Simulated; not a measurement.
Runs of the program on BaAs2Pd2. Symmetry: P4/mmm, No. 123, tetragonal system. The conventional cell has a = 4.376 Å, b = 4.376 Å, c = 5.785 Å, α = 90.00°, β = 90.00°, γ = 90.00°. Around Ba (site symmetry 4/mmm) lie 8 As at 3.48 Å and 8 Pd at 3.63 Å. Pd (site symmetry mmm) is surrounded by 4 As at 2.55 Å. As (site symmetry 4mm) has 4 Pd at 2.55 Å and 1 As at 2.60 Å as nearest neighbours. The cell is a database's computed one.

| task | level | spin | cell | k mesh | smearing | points for each segment of the path | gap on the mesh (eV) | pressure (GPa) | relaxed volume (Å³/atom) | largest force (eV/Å) |
| --- | --- | --- | --- | --- | --- | --- | --- | --- | --- | --- |
| band structure | PBE | off | as given | 6 × 6 × 5 | fermi-dirac 0.05 eV | 14 | none | 2.5 | - | (c) |
| relaxation of cell and atoms | PBE | off | relaxed | 6 × 6 × 5 | fermi-dirac 0.05 eV | - | - | 0.0 | 22.46 | - |
| single point | PBE | off | as given | 6 × 6 × 5 | gaussian 0.011 eV | - | none | 2.5 | - | (a) |
| relaxation of cell and atoms | LDA | off | relaxed | 6 × 6 × 5 | fermi-dirac 0.05 eV | - | - | 0.0 | 20.52 | - |
| band structure | PBE | SOC, no magnetisation | as given | 5 × 5 × 4 | fermi-dirac 0.05 eV | 14 | none | 2.6 | - | 0.56 |
| band structure | LDA | off | as given | 6 × 6 × 5 | fermi-dirac 0.05 eV | 14 | none | (b) | - | 0.13 |

Alike in all rows: potentials or basis built-in PAW; cutoff (eV) 420.

Q: Estimate the missing entries.

A: (a) 0.61; (b) -4.4; (c) 0.62.

Caveats: spin-orbit coupling is left out, which moves the levels of the heavy elements (some runs); the plane-wave basis is chosen anew once the cell has moved, so the energies of steps on either side of that aren't comparable (some runs); the PAW data sets come from PBE, with cores solved anew for the run's functional, which leaves a small shift of forces and pressure (some runs).

A k mesh can miss the band edges, and rows without SOC leave out spin-orbit coupling on As, Ba, Pd.

A gap of «none» marks a metal or a gap under the smearing width.

Wall-clock times with 5 atoms in the input: PBE single point, 3.1 s; PBE band structure, 7.2 s; LDA band structure, 8.3 s; PBE cell relaxation, 12 s; LDA cell relaxation, 17 s; PBE band structure with spin-orbit coupling, 1.9 min. They ran on 2 threads of Intel Xeon 6975P-C (Granite Rapids). Launch command: `dft run input.yaml --threads 2 --pin off --max-ram 5632MiB --backend cpu --events-out ev --progress --plain --runs-dir out`. Each time covers all that its run computed. The hosts were shared, so the times are rough. The program was a development build.
